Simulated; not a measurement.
**Mechanical response of NaH (Fm-3m)**

```
Na H
1.0
     0.00000    2.39722    2.39722
     2.39722    0.00000    2.39722
     2.39722    2.39722    0.00000
Na H
1 1
Direct
  0.00000 0.00000 0.00000
  0.50000 0.50000 0.50000
```

Unless marked otherwise, the numbers come from r²SCAN, all-electron LAPW, scalar-relativistic. k mesh 8×8×8, strains of ±0.008, fixed occupations, basis error target 1 meV/atom. The cell was relaxed by PAW under this functional, which moved its volume by -5 % from the database entry's.

The cell is cubic and carries a residual pressure of -0.01 GPa at this level. Each strain component that symmetry leaves independent is applied at ±0.008, the ions relax wherever a strain frees them, and the stress (tension positive, GPa) is read. Shears are engineering strains, γ = 2ε.

| strain | size | σxx | σyy | σzz | σyz | σxz | σxy |
| --- | --- | --- | --- | --- | --- | --- | --- |
| xx | -0.008 | -0.3946 | -0.0837 | -0.0837 | 0.0000 | 0.0000 | 0.0000 |
| xx | +0.008 | 0.3912 | 0.1083 | 0.1083 | 0.0000 | 0.0000 | 0.0000 |
| yz | -0.008 | 0.0153 | 0.0131 | 0.0131 | -0.1935 | 0.0000 | 0.0000 |
| yz | +0.008 | 0.0153 | 0.0130 | 0.0130 | 0.1935 | 0.0000 | 0.0000 |

A central difference gives one constant, for example C11 ≈ (0.3912 − (-0.3946))/(0.016) = 49.1 GPa; the program then imposes the crystal's symmetry on the whole matrix.

Task: What are the independent elastic constants?

Result: C11 = 49.1, C12 = 12.0, C44 = 24.2 GPa.

Task: Do they meet the Born conditions?

Result: C11 − C12 = 37.1, C11 + 2C12 = 73.1 and C44 = 24.2 GPa must all be positive, so the crystal is elastically stable; that says nothing yet of its phonons.

Task: What moduli does a random aggregate of grains have?

Result: B = (C11 + 2C12)/3 = 24.4 GPa. G_V = (C11 − C12 + 3C44)/5 = 21.9 and G_R = 5(C11 − C12)C44/(4C44 + 3(C11 − C12)) = 21.6, so G_H = 21.8 GPa. Then E = 9BG/(3B + G) = 50.3 GPa, ν = (3B − 2G)/(6B + 2G) = 0.156 and B/G = 1.12, on the brittle side of Pugh's 1.75 (a rule of thumb, made for metals; it doesn't predict ductility here).

Task: With the density of 1.446 g/cm³, how fast does sound travel, and what Debye temperature follows?

Result: 

```json
{"direction": "[100]", "slow (m/s)": "4090", "middle (m/s)": "4090", "fast (m/s)": "5827"}
{"direction": "[110]", "slow (m/s)": "3582", "middle (m/s)": "4090", "fast (m/s)": "6152"}
{"direction": "[111]", "slow (m/s)": "3759", "middle (m/s)": "3759", "fast (m/s)": "6257"}
```

The mean of v⁻³ over directions and branches gives v_m = 4255 m/s and θ_D = (ħ/k_B) v_m (6π²n)^(1/3) = 528 K, n being atoms per volume. Young's modulus spans 44 to 55 GPa over directions, and the universal anisotropy index is 0.08.

Task: How far do the constants move if PAW replaces LAPW in the same cell?

Result: 

```csv
constant,LAPW (GPa),PAW (GPa),difference
C11,49.1,49.1,0.0
C12,12.0,12.1,0.1
C44,24.2,24.0,-0.2
```

Task: How do the constants change if the ions are clamped to the homogeneous strain?

Result: None moves by more than 0.3 GPa: by symmetry a homogeneous strain puts no force on these sites.

Caveats: the frozen-core PAW files of the compared runs were fitted under PBE, their cores solved anew for this functional.

Timing: 3 timed runs behind this (r2SCAN elastic-constant; inputs of 2 atoms) took 10 to 15 s of wall time each, on one thread of Intel Xeon 6975P-C (Granite Rapids). Launch command: `dft run input.yaml --threads 1 --pin off --max-ram 2560MiB --backend cpu --events-out ev --progress --plain --runs-dir out`. The hosts were shared, and the program was a development build.
